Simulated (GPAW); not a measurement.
Runs of GPAW 26.7.0 on Co. It takes space group Fd-3m (No. 227, cubic). Conventional cell: a = 6.435 Å, b = 6.435 Å, c = 6.435 Å, α = 90.00°, β = 90.00°, γ = 90.00°. Around Co (site symmetry -3m) lie 6 Co at 2.28 Å. Co (site symmetry -43m) has 16 Co at 2.67 to 2.79 Å as nearest neighbours. This isn't the form of Co at room conditions, which is hcp.

| cell | target pressure | gap on the mesh (eV) | pressure (GPa) | moment (μB) |
| --- | --- | --- | --- | --- |
| relaxed to 10 GPa | 10 GPa | none | 10.3 | 10.21 |
| relaxed to 5 GPa | 5 GPa | none | 4.9 | 10.40 |
| relaxed to 30 GPa | 30 GPa | none | 30.0 | 8.93 |
| relaxed to 20 GPa | 20 GPa | none | 19.9 | (a) |
| relaxed to 2 GPa | 2 GPa | none | 1.9 | (b) |

Alike in all rows: task relaxation of cell and atoms; level PBEsol; potentials or basis PAW data sets generated in the run's folder for this functional, pw; spin collinear, ferromagnetic start; k mesh 5 × 5 × 5; cutoff (eV) 600; smearing fermi-dirac 0.05 eV.

Question: Fill in the values left out.

Answer: (a) 9.72; (b) 10.51.

Caveats: each step starts from the last one's moments, so a moment once lost doesn't come back; the real-space grid changes only in steps as the cell moves.

A gap of «none» marks a metal or a gap under the smearing width.

Cost: 5 timed runs behind this (PBEsol cell relaxation; inputs of 6 atoms) took 3.9 to 5.5 min of wall time each (median 4.1 min), on one thread of Arm Neoverse V2. The hosts were shared with other jobs.
